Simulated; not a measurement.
Input and command of a plane-wave DFT calculation:

```yaml
crystal:
  lattice:
    - [1.698974264, 0.9809032486, 7.0113400063]
    - [-1.698974264, 0.9809032486, 7.0113400063]
    - [0.0, -1.9618064973, 7.0113400063]
  atoms:
    - { symbol: Na, position: [0.8345908919, 0.8345908919, 0.8345908919] }
    - { symbol: Ta, position: [0.0018455673, 0.0018455673, 0.0018455673] }
    - { symbol: S, position: [0.6003443549, 0.6003443549, 0.6003443549] }
    - { symbol: S, position: [0.403219186, 0.403219186, 0.403219186] }
basis:
  ecutwfc: 420
kpoints:
  mp_grid: { grid: [6, 6, 6] }
hamiltonian:
  xc: pbesol
scf:
  occupations: { method: gaussian, width: 0.1 }
output:
  forces: true
  stress: true
  eigenvalues: true
```

```bash
dft run input.yaml --threads 1 --pin off --max-ram 2560MiB --backend cpu --events-out ev --progress --plain --runs-dir out
```

Processor: Arm Neoverse V2, 1 thread, on a host shared with other jobs.

Problem. How long does it run, and how much memory does it take?

Solution. About 3.3 s on 1 thread of Arm Neoverse V2 (shared host), peak memory 0.35 GiB. It solves 21 bands at 32 k points (the mesh reduced by symmetry) with about 1391 plane waves, in 6 SCF iterations.
